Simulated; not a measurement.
Ti$_{2}$Te$_{2}$P: experiment and calculation

**Measured values to compare with.**

“Selective and low temperature transition metal intercalation in layered tellurides”, 2016, pmc:5171714 reports, for a powder of Ti2Te2P: lattice constant a 3.63949 ± 0.00006 Å.

“Observation of anisotropic Dirac cones in the topological material Ti2Te2P”, 2022, arxiv:2209.07671 quotes, for a bulk crystal of Ti2Te2P: lattice constant c 28.486 ± 0.002 Å.

The runs below are set against these values where they give the same quantity.

Level of theory: DFT PBE+D3(BJ), scalar-relativistic, plane waves, PAW.

Plane waves to 420 eV, a k mesh through Γ of 12×12×12 on the computed 5-atom cell and Gaussian smearing (0.10 eV); no spin polarisation.

Relaxed structure, symmetry kept:

```yaml
crystal:
  lattice:
    - [1.79750, 1.03779, 9.25427]
    - [-1.79750, 1.03779, 9.25427]
    - [0.00000, -2.07558, 9.25427]
  atoms:
    - { symbol: Ti, position: [0.61956, 0.61956, 0.61956] }
    - { symbol: Ti, position: [0.38044, 0.38044, 0.38044] }
    - { symbol: Te, position: [0.22092, 0.22092, 0.22092] }
    - { symbol: Te, position: [0.77908, 0.77908, 0.77908] }
    - { symbol: P, position: [0.00000, 0.00000, 0.00000] }
```

* Space group: R-3m (No. 166)
* Volume per atom: 20.72 Å³
* Kohn–Sham band gap: none (metal)
* Density of states at the Fermi level: 2.40 states/eV per cell
* Löwdin character within 0.5 eV of the Fermi level: Ti 3d 64 %, Te 5p 26 %
* Bader charges (e): Ti (2 in the cell) 1.36, Te (2 in the cell) -0.58, P (1 in the cell) -1.56

Spin-orbit coupling is left out, which matters for the bands of heavy elements.

Measured lattice constant a of Ti2Te2P: 3.63949 Å (powder; the paper above). This calculation gives 3.595 Å (-1.2 %). 2 values of this kind are on record (3.6387 to 3.63949 Å); this one was drawn at random, those with a stated uncertainty first. Measured lattice constant c of Ti2Te2P: 28.486 Å (quoted in the paper above). This calculation gives 27.763 Å (-2.5 %). 2 values of this kind are on record (28.486 to 28.4885 Å); this one was drawn at random, those with a stated uncertainty first. The calculation is for 0 K without zero-point motion.

Cost: 1 run of about 2.9 core-minutes, on Arm Neoverse V2 (shared hosts).